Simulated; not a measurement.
ScCuS2 (started from an entry of an open crystallographic database) at its r2SCAN geometry, run at 3 levels of theory. Calculated for a static, non-magnetic cell.

The LDA input:
```yaml
crystal:
  lattice:
    - [3.733713087, 0.0, 0.0]
    - [-1.8668565435, 3.2334903838, 0.0]
    - [0.0, 0.0, 5.9984085692]
  atoms:
    - { symbol: Sc, position: [0.0, 0.0, 0.0023210971] }
    - { symbol: Cu, position: [0.3333333333, 0.6666666667, 0.4012709822] }
    - { symbol: S, position: [0.3333333333, 0.6666666667, 0.7779658027] }
    - { symbol: S, position: [0.6666666667, 0.3333333333, 0.261242118] }
kpoints:
  mp_grid: { grid: [12, 12, 4] }
  band_path:
    path:
      - [0.0, 0.0, 0.0]
      - [0.5, 0.0, 0.0]
      - [0.3333333333, 0.3333333333, 0.0]
      - [0.0, 0.0, 0.5]
      - [0.5, 0.0, 0.5]
      - [0.3333333333, 0.3333333333, 0.5]
    npoints: 1
hamiltonian:
  xc: lda
scf:
  occupations: { method: fixed }
  n_extra_bands: 5
output:
  forces: true
  stress: true
  eigenvalues: true
```

Main results, then, where recorded, the levels near the gap in eV from the Fermi energy (columns number the bands from 0), one row a point of the path (Γ, M, K, A, L, H):
```
Crystal: 4 atoms, lattice volume = 72.418 Å³
Symmetry: 6 space group operations
Space group: P3m1 (ITA 156)
```
```
Basis set: ecut = 420 eV, 1413 PW (Γ)
k-points: 69 of 576 (time reversal used)
SCF converged after 8 iterations
Free energy (F): -10389.212276 eV
Fermi energy:    9.047945 eV
--- Forces (eV/Å), atoms counted from 1 ---
  atom   1  Sc      0.00000      0.00000      0.07358
  atom   2  Cu      0.00000      0.00000    -0.12303
  atom   3  S       0.00000      0.00000    -0.02190
  atom   4  S       0.00000      0.00000      0.07132
--- Stress (GPa, compression-positive) ---
       -5.735586       0.000000       0.000000
        0.000000      -5.735586       0.000000
        0.000000       0.000000      -6.043664
  P = ⅓ Tr σ = -5.8383 GPa (-58.383 kbar)
```
```tsv
band_16	band_17	band_18	band_19	band_20	band_21	band_22	band_23
-2.138	-2.138	-0.169	0.000	0.000	1.441	1.441	1.519
-2.324	-2.165	-2.070	-1.897	-1.379	1.084	2.486	2.596
-2.570	-2.206	-2.041	-1.629	-1.318	1.818	2.264	2.468
-1.820	-1.820	-1.374	-0.504	-0.504	1.378	1.378	1.711
-2.326	-2.277	-1.998	-0.974	-0.932	0.769	2.451	2.578
-2.600	-2.294	-1.690	-1.472	-1.449	1.808	1.895	2.224
```

LDA gives an indirect gap of 0.77 eV, from Γ to L; the least direct gap is 1.44 eV at Γ.

r2SCAN. Against the first input these blocks differ (the band path and keys that only write files left aside):
```yaml
hamiltonian:
  xc: r2scan
```

```
Basis set: ecut = 500 eV, 1809 PW (Γ)
k-points: 69 of 576 (time reversal used)
SCF converged after 10 iterations
Free energy (F): -10589.453538 eV
Fermi energy:    9.233274 eV
--- Forces (eV/Å), atoms counted from 1 ---
  atom   1  Sc      0.00000      0.00000    -0.00497
  atom   2  Cu      0.00000      0.00000    -0.00227
  atom   3  S       0.00000      0.00000      0.00331
  atom   4  S       0.00000      0.00000      0.00392
--- Stress (GPa, compression-positive) ---
       -0.007681       0.000000       0.000000
        0.000000      -0.007681       0.000000
        0.000000       0.000000      -0.002212
  P = ⅓ Tr σ = -0.0059 GPa (-0.059 kbar)
```
```tsv
band_16	band_17	band_18	band_19	band_20	band_21	band_22	band_23
-2.139	-2.139	-0.149	0.000	0.000	1.743	1.743	1.865
-2.168	-2.033	-2.008	-1.796	-1.309	1.381	2.817	2.942
-2.425	-2.048	-1.941	-1.506	-1.261	2.150	2.566	2.789
-1.869	-1.869	-1.217	-0.485	-0.485	1.683	1.683	2.104
-2.172	-2.147	-1.885	-0.958	-0.904	1.085	2.767	2.921
-2.451	-2.160	-1.572	-1.382	-1.361	2.167	2.233	2.542
```

The r2SCAN gap is indirect, 1.08 eV (Γ to L), below the direct gap of 1.74 eV at Γ. The mean stress is close to zero (-0.01 GPa).

Hartree-Fock. Against the first input these blocks differ (the band path and keys that only write files left aside):
```yaml
kpoints:
  mp_grid: { grid: [6, 6, 4] }
hamiltonian:
  xc: hf
```

```
Basis set: ecut = 420 eV, 1413 PW (Γ)
k-points: 24 of 144 (time reversal used)
hybrid outer 1: dexx = +2.327e0 eV, tail = 2.63e-2 eV
hybrid outer 2: dexx = +1.610e-3 eV, tail = 2.39e-4 eV, Δε = 6.18e-2 eV, ΔF = 2.41e-1 eV/Å
hybrid outer 3: dexx = +4.171e-5 eV, tail = 2.73e-6 eV, Δε = 1.52e-2 eV, ΔF = 1.27e-2 eV/Å
hybrid outer 4: dexx = +6.909e-7 eV, tail = 5.92e-8 eV, Δε = 1.10e-3 eV, ΔF = 3.90e-3 eV/Å
hybrid outer 5: dexx = +2.896e-8 eV, tail = 2.17e-9 eV, Δε = 1.27e-4 eV, ΔF = 8.80e-4 eV/Å
hybrid SCF converged: 5 outer / 32 inner (+6 warm-up)
Free energy (F): -10482.459958 eV
Fermi energy:    6.274394 eV
--- Forces (eV/Å), atoms counted from 1 ---
  atom   1  Sc      0.00000      0.00000    -0.41893
  atom   2  Cu      0.00000      0.00000      0.52813
  atom   3  S       0.00000      0.00000      0.99321
  atom   4  S       0.00000      0.00000    -1.10255
--- Stress (GPa, compression-positive) ---
       12.908717       0.000000       0.000000
        0.000000      12.908717       0.000000
        0.000000       0.000000      14.641256
  P = ⅓ Tr σ = 13.4862 GPa (134.862 kbar)
```
```tsv
band_16	band_17	band_18	band_19	band_20	band_21	band_22	band_23
-2.765	-2.765	-0.071	-0.071	0.000	10.163	10.163	10.249
-4.304	-3.636	-2.887	-2.884	-2.240	8.926	11.909	12.107
-5.136	-4.029	-3.373	-3.085	-2.457	10.404	11.234	11.651
-2.639	-2.320	-2.320	-0.669	-0.669	10.085	10.085	10.342
-4.902	-3.280	-3.080	-1.789	-1.455	8.819	11.503	11.763
-4.502	-4.204	-3.596	-2.433	-2.084	10.760	11.027	11.297
```

Hartree-Fock gives an indirect gap of 8.82 eV, from Γ to L; the least direct gap is 10.00 eV at Γ–M (0.33 of the way from Γ). With the atoms held, the mean pressure is +13.5 GPa (compression positive). (The program warns that its thresholds are loose for a hybrid's stress.)

Small level splittings and stresses of the hybrids carry the error of their coarser meshes.

Totals of different functionals can't be compared.

The meshes of the hybrids are coarse, so their gaps aren't converged to the digits shown.

Timing: 6 timed runs behind this (inputs of 4 atoms) needed 4 s to 1.7 min of wall time each (median 15 s), on 2 threads (processor not recorded). Among them: LDA single point, 4 s; r2SCAN single point, 8.8 s; r2SCAN relaxation, 40 s. Launch command: `dft run input.yaml --threads 2 --pin off --max-ram 2211MiB --backend cpu --events-out ev --progress --plain --runs-dir out`. This isn't a like-for-like benchmark. The program was a development build.
